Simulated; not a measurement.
The system is ScGa3.

```
Ga Sc
1.0
     4.09500    0.00000    0.00000
     0.00000    4.09500    0.00000
     0.00000    0.00000    4.09500
Ga Sc
3 1
Direct
  0.50000 0.50000 0.00000
  0.50000 0.00000 0.50000
  0.00000 0.50000 0.50000
  0.00000 0.00000 0.00000
```

```yaml
Program: an electronic-structure code
Task: relaxation of cell and atoms
Functional: BLYP
Potentials_or_basis: built-in PAW
Cutoff: "420 eV (not typed: the program's choice for these potentials)"
k_mesh: 7 × 7 × 7
Occupations: fermi-dirac, width 0.05 eV
Spin: no spin polarisation
```

At the start: volume 17.17 Å³/atom.

Problem. How do energy, volume and symmetry change on relaxing?

Solution. It ends after 5 steps and the volume is 18.88 Å³/atom (+10.0 %); space group Pm-3m (No. 221, to 0.05 Å).

Step by step:
| step | energy change (eV) | largest force (eV/Å) | volume (Å³) |
| --- | --- | --- | --- |
| 1 | 0.0000 | 0.0000 | 68.67 |
| 2 | -0.1170 | 0.0000 | 78.03 |
| 3 | -0.1318 | 0.0000 | 75.83 |
| 4 | -0.1321 | 0.0000 | 75.52 |
| 5 | -0.1337 | 0.0000 | 75.52 |

Final structure:
```yaml
crystal:
  lattice:
    - [4.22685, 0.00000, 0.00000]
    - [0.00000, 4.22685, 0.00000]
    - [0.00000, 0.00000, 4.22685]
  atoms:
    - { symbol: Ga, position: [0.50000, 0.50000, 0.00000] }
    - { symbol: Ga, position: [0.50000, 0.00000, 0.50000] }
    - { symbol: Ga, position: [0.00000, 0.50000, 0.50000] }
    - { symbol: Sc, position: [0.00000, 0.00000, 0.00000] }
```

Caveat: the plane-wave basis is chosen anew once the cell has moved, so the energies of steps on either side of that aren't comparable; the PAW data sets come from PBE, with cores solved anew for the run's functional, which leaves a small shift of forces and pressure.

Run time: the BLYP cell relaxation behind this (4 atoms in its input) took 5.5 s (wall time) on 2 threads of Intel Xeon Platinum 8488C (Sapphire Rapids), with a peak memory of 0.44 GiB. Launch command: `dft run input.yaml --threads 2 --pin off --max-ram 5632MiB --backend cpu --events-out ev --progress --plain --runs-dir out`. The host was shared, and the program was a development build.
